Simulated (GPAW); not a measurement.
# Si (Fd-3m) in GPAW: settings compared

One crystal, Si, is run at these levels: rSCAN, MS2; tasks: equation of state.

All numbers are computed with GPAW 26.7.0; they aren't measurements. Logs are shortened: lines on timing, memory, paths and dates and some standing lists are left out, and cuts for length are marked. The log counts tension as positive stress, the text compression.

### Step 1. Starting point

It takes space group Fd-3m (No. 227, cubic). Conventional cell: a = 5.444 Å, b = 5.444 Å, c = 5.444 Å, α = 90.00°, β = 90.00°, γ = 90.00°. Si (site symmetry -43m) has 4 Si at 2.36 Å as nearest neighbours.

### Step 2. Equation of state, rSCAN

File run.py:

```python
from ase.eos import EquationOfState
from ase.io import Trajectory, read
from ase.units import GPa
from gpaw import GPAW, PW

atoms = read('POSCAR')

traj = Trajectory('eos.traj', 'w')
volumes, energies = [], []
for x in [0.94, 0.96, 0.98, 1.0, 1.02, 1.04, 1.06]:
    a = atoms.copy()
    a.set_cell(atoms.cell * x**(1 / 3), scale_atoms=True)
    calc = GPAW(mode=PW(600),
                xc='MGGA_X_RSCAN+MGGA_C_RSCAN',
                kpts={'size': (8, 8, 8), 'gamma': True},
                occupations={'name': 'fermi-dirac', 'width': 0.05},
                nbands=11,
                convergence={'density': 1e-05, 'energy': 1e-05},
                maxiter=150,
                txt=f'eos-{x:.2f}.txt')
    a.calc = calc
    energies.append(a.get_potential_energy(force_consistent=True))
    volumes.append(a.get_volume())
    p = -a.get_stress()[:3].mean() / GPa
    calc.write(f'eos-{x:.2f}.gpw')
    traj.write(a)
    print(f'{x:.2f} {volumes[-1]:10.4f} A^3 {energies[-1]:14.6f} eV {p:9.3f} GPa', flush=True)

v0, e0, B = EquationOfState(volumes, energies, eos='birchmurnaghan').fit()
print(f'V0 = {v0:.4f} A^3, E0 = {e0:.6f} eV, B0 = {B / GPa:.2f} GPa')
```

File POSCAR:

```
Si
1.0
    0.0000000000      2.7218511865      2.7218511865
    2.7218511865      0.0000000000      2.7218511865
    2.7218511865      2.7218511865      0.0000000000
Si
2
Direct
    0.5000000000      0.5000000000      0.5000000000
    0.7500000000      0.7500000000      0.7500000000
```

Potentials or basis: GPAW PAW data sets (gpaw-data 1.2.1), pw.

Launch:

```sh
OMP_NUM_THREADS=1 python run.py
```

Output:

```text
__  _  _
 | _ |_)|_||  |
 |__||  | ||/\| - 26.7.0

Input parameters:
  mode=PW(ecut=600.0),
  convergence={'density': 1e-05, 'energy': 1e-05},
  kpts=MonkhorstPack(size=(8, 8, 8), gamma=True),
  maxiter=150,
  nbands=11,
  occupations=Occupations(name='fermi-dirac', width=0.05),
  xc=XC(name='MGGA_X_RSCAN+MGGA_C_RSCAN')

Diagonalizing LCAO Hamiltonian
Converting LCAO to pw mode

           Si

       Si

Atoms  # Å, Bohr magnetons
|   | symbol |        x |        y |        z |    initial magnetic moments |
|---|--------|----------|----------|----------|-----------------------------|
| 0 |     Si | 2.666288 | 2.666288 | 2.666288 | ( 0.0000,  0.0000,  0.0000) |
| 1 |     Si | 3.999431 | 3.999431 | 3.999431 | ( 0.0000,  0.0000,  0.0000) |

Unit cell  # Å
| periodic |        x |        y |        z |  lengths |    angles |
|----------|----------|----------|----------|----------|-----------|
|      yes | 0.000000 | 2.666288 | 2.666288 | 3.770700 | 60.000000 |
|      yes | 2.666288 | 0.000000 | 2.666288 | 3.770700 | 60.000000 |
|      yes | 2.666288 | 2.666288 | 0.000000 | 3.770700 | 60.000000 |

Number of symmetries: 24
Symmetry operations  # r_c * U_cc + t_c -> r_c
|    | kind |            matrix            |
|----|------|------------------------------|
|  0 |  E   |  1, 0, 0,  0, 1, 0,  0, 0, 1 |
|  1 |  σ   |  1, 0, 0,  0, 0, 1,  0, 1, 0 |
|  2 |  σ   |  1, 0,-1,  0, 1,-1,  0, 0,-1 |
|  3 |  C3  |  1, 0,-1,  0, 0,-1,  0, 1,-1 |
|  4 |  C3  |  1,-1, 0,  0,-1, 1,  0,-1, 0 |
|  5 |  σ   |  1,-1, 0,  0,-1, 0,  0,-1, 1 |
|  6 |  σ   |  0, 1, 0,  1, 0, 0,  0, 0, 1 |
|  7 |  C3  |  0, 1, 0,  0, 0, 1,  1, 0, 0 |
|  8 |  C2  |  0, 1,-1,  1, 0,-1,  0, 0,-1 |
|  9 |  S4  |  0, 1,-1,  0, 0,-1,  1, 0,-1 |
| 10 |  C3  |  0, 0, 1,  1, 0, 0,  0, 1, 0 |
| 11 |  σ   |  0, 0, 1,  0, 1, 0,  1, 0, 0 |
| 12 |  S4  |  0, 0,-1,  1, 0,-1,  0, 1,-1 |
| 13 |  C3  |  0, 0,-1,  0, 1,-1,  1, 0,-1 |
| 14 |  S4  |  0,-1, 1,  1,-1, 0,  0,-1, 0 |
| 15 |  C2  |  0,-1, 1,  0,-1, 0,  1,-1, 0 |
| 16 |  C3  |  0,-1, 0,  1,-1, 0,  0,-1, 1 |
| 17 |  S4  |  0,-1, 0,  0,-1, 1,  1,-1, 0 |
| 18 |  S4  | -1, 1, 0, -1, 0, 1, -1, 0, 0 |
| 19 |  C3  | -1, 1, 0, -1, 0, 0, -1, 0, 1 |
| 20 |  C3  | -1, 0, 1, -1, 1, 0, -1, 0, 0 |
| 21 |  S4  | -1, 0, 1, -1, 0, 0, -1, 1, 0 |
| 22 |  σ   | -1, 0, 0, -1, 1, 0, -1, 0, 1 |
| 23 |  C2  | -1, 0, 0, -1, 0, 1, -1, 1, 0 |

BZ-sampling:
  Number of BZ points: 512
  Number of IBZ points: 29

  Monkhorst-Pack size: [8, 8, 8]
  Monkhorst-Pack shift: [0.0625, 0.0625, 0.0625]

K-points  # in reciprocal-cell coordinates
|     |                                coordinates |     weight |
|-----|--------------------------------------------|------------|
|   0 | (  0.00000000,   0.00000000,   0.00000000) | 0.00195312 |
|   1 | (  0.12500000,   0.12500000,   0.00000000) | 0.01171875 |
|   2 | (  0.12500000,   0.12500000,   0.12500000) | 0.01562500 |
|   3 | (  0.25000000,   0.12500000,   0.12500000) | 0.02343750 |
|   4 | (  0.25000000,   0.25000000,   0.00000000) | 0.01171875 |
|   5 | (  0.25000000,   0.25000000,   0.12500000) | 0.04687500 |
|   6 | (  0.25000000,   0.25000000,   0.25000000) | 0.01562500 |
|   7 | (  0.37500000,   0.25000000,  -0.37500000) | 0.04687500 |
|   8 | (  0.37500000,   0.25000000,   0.12500000) | 0.04687500 |
|   9 | (  0.37500000,   0.25000000,   0.25000000) | 0.04687500 |
| ... |                                            |            |
|  28 | (  0.50000000,   0.50000000,   0.50000000) | 0.00781250 |

Plane wave coefficients: 1283
Cutoff: 600.0 eV

Spin-components: 1 (collinear spins)
Bands:           11
Projectors:      10
Spin-degeneracy: 2
Datatype:        complex128

Parallelization:
  kpt:    1
  domain: 1
  band:   1

Density:
  Valence electrons: 8.0
  Components: 1
  Grid points: [24 24 24]
  Charge: 0.0  # |e|

Potential:
  Grid points: [24 24 24]

species:
  Si:
    name:    Silicon
    Z:       14.0
    valence: 4
    core:    10
    charge:  0.0  # [|e|]
    compensation charges:
      type: gauss
      rc: 0.33  # [Å]
      lmax: 2
    cutoffs:
      filter: 1.86  # [Å]
      core: 2.06  # [Å]
    projectors
    | kind |    occ | energy [eV] | rcut [Å] |
    |------|--------|-------------|----------|
    |   3s |  2.000 |     -10.812 |    1.058 |
    |   3p |  2.000 |      -4.081 |    1.058 |
    |    s |        |      16.399 |    1.058 |
    |    p |        |      23.130 |    1.058 |
    |    d |        |       0.000 |    1.058 |

    Using partial waves for Si as LCAO basis

Reference energy: -15772.688500  # eV

eigensolver:
  PPCG
  Converge bands: occupied
  niter=2

density mixing:
  MSR1-Mixer
  Pratt-step length: 0.05
  Maximum mixing coefficient: 0.75
  Old densities: 10
  SVD Regularization: 0.005
  Good broyden scale: 1.0
  Trust region scale: 1.0
  Backstep threshold: 4.0
  History deletion threshold: 6.0
  Fourier metric: weight=20.0, sigma=0.015

occupation numbers:
  Fermi-Dirac:
    width: 0.0500  # eV

poisson solver:
  ecut: 4800.0  # eV

xc functional:
  name: MGGA_X_RSCAN+MGGA_C_RSCAN with 2 nearest neighbor stencil

convergence criteria:
- Maximum integral of absolute [dens]ity change: 1e-05 electrons / valence electron
- Maximum [total energy] change in last 3 cyles: 1e-05 eV / valence electron
- Maximum integral of absolute [eigenst]ate change: 4e-08 eV^2 / valence electron
maximum number of iterations: 150

SCF iterations
|iter     | |      energy | eigst |  dens |
|---------|-|-------------|-------|-------|
|iter:   1| |  -23.005826 | -0.12 |       |
|iter:   2| |  -21.104536 | -1.60 | -0.81 |
|iter:   3| |  -21.108504 | -1.95 | -0.82 |
|iter:   4| |  -21.108527 | -3.74 | -1.60 |
|iter:   5| |  -21.109121 | -4.16 | -1.99 |
|iter:   6| |  -21.109127 | -6.09 | -3.24 |
|iter:   7| |  -21.109126c| -7.05 | -3.97 |
|iter:   8| |  -21.109126c| -7.49c| -4.50 |
|iter:   9| |  -21.109126c| -8.82c| -5.56c|

Converged in 9 steps
Energy contributions relative to reference atoms: (reference = -15772.688500)

Energy contributions:
  Kinetic:          16.755811
  Coulomb:         -13.831055
  Zero:             -0.066605
  External:          0.000000
  Xc:              -23.967271
  Entropy:          -0.000012
  Spinorbit:         0.000000
  ----------------------------
  Free energy:     -21.109132
  Extrapolated:    -21.109126

dipole moment: (3.561012, 3.561012, 3.561012)  # |e|*Ang

Fermi level: 6.053
Eigenvalues  # (at kpt = [0.000, 0.000, 0.000])
| band index |      eig [eV] | occ [0-2] |
|------------|---------------|-----------|
|          0 |        -7.209 |     2.000 |
|          1 |         5.717 |     1.998 |
|          2 |         5.717 |     1.998 |
|          3 |         5.717 |     1.998 |
|          4 |         8.470 |     0.000 |
|          5 |         8.470 |     0.000 |
|          6 |         8.470 |     0.000 |
|          7 |        10.324 |     0.000 |
|          8 |        13.838 |     0.000 |
|          9 |        13.838 |     0.000 |
|         10 |        14.726 |     0.000 |

Gap: 0.715 eV
Transition (v -> c):
  (s=0, k=0, n=3, [0.00, 0.00, 0.00]) -> (s=0, k=12, n=4, [0.38, 0.38, 0.00])
Direct/indirect transitions are different
Direct gap: 2.753 eV
Transition at: (s=0, k=0, n=3, [0.00, 0.00, 0.00])

Stress tensor  # eV/Ang^3
|         x |         y |         z |
|-----------|-----------|-----------|
| -0.041699 | -0.000000 |  0.000000 |
| -0.000000 | -0.041699 |  0.000000 |
|  0.000000 |  0.000000 | -0.041699 |

# Writing to eos-0.94.gpw (mode='')
```

It took 3.5 min on 1 thread of Arm Neoverse V1, shared host; peak memory 0.35 GiB.

Results:

```
Equilibrium volume : 20.14 Å³/atom (rough: see the caveat)
Bulk modulus       : 97 GPa (rough)
```

Energy against volume, from the lowest point:
| volume (Å³/atom) | energy (meV/atom) |
| --- | --- |
| 18.955 | 23.44 |
| 19.358 | 9.82 |
| 19.761 | 2.21 |
| 20.165 | 0.00 |
| 20.568 | 2.66 |
| 20.971 | 9.71 |
| 21.375 | 20.69 |

Caveat: the PAW data sets were made with another functional, which shifts forces and pressure a little.

### Step 3. Equation of state, MS2

Changes to run.py since step 2:

```diff
@@ -13,3 +13,3 @@
     calc = GPAW(mode=PW(600),
-                xc='MGGA_X_RSCAN+MGGA_C_RSCAN',
+                xc='MGGA_X_MS2+GGA_C_REGTPSS',
                 kpts={'size': (8, 8, 8), 'gamma': True},
```

POSCAR is that of step 2.

Potentials or basis: GPAW PAW data sets (gpaw-data 1.2.1), pw.

Launch:

```sh
OMP_NUM_THREADS=1 python run.py
```

It took 5.5 min on 1 thread of Arm Neoverse V1, shared host; peak memory 0.38 GiB.

It converged, with:

| Quantity | Value |
| --- | --- |
| Equilibrium volume | 20.09 Å³/atom (rough: see the caveat) |
| Bulk modulus | 102 GPa (rough) |

Energy against volume, from the lowest point:
```
volume (Å³/atom)  energy (meV/atom)
          18.955              22.39
          19.358               8.94
          19.761               1.68
          20.165               0.00
          20.568               3.37
          20.971              11.30
          21.375              23.34
```

Caveat: the PAW data sets were made with another functional, which shifts forces and pressure a little.
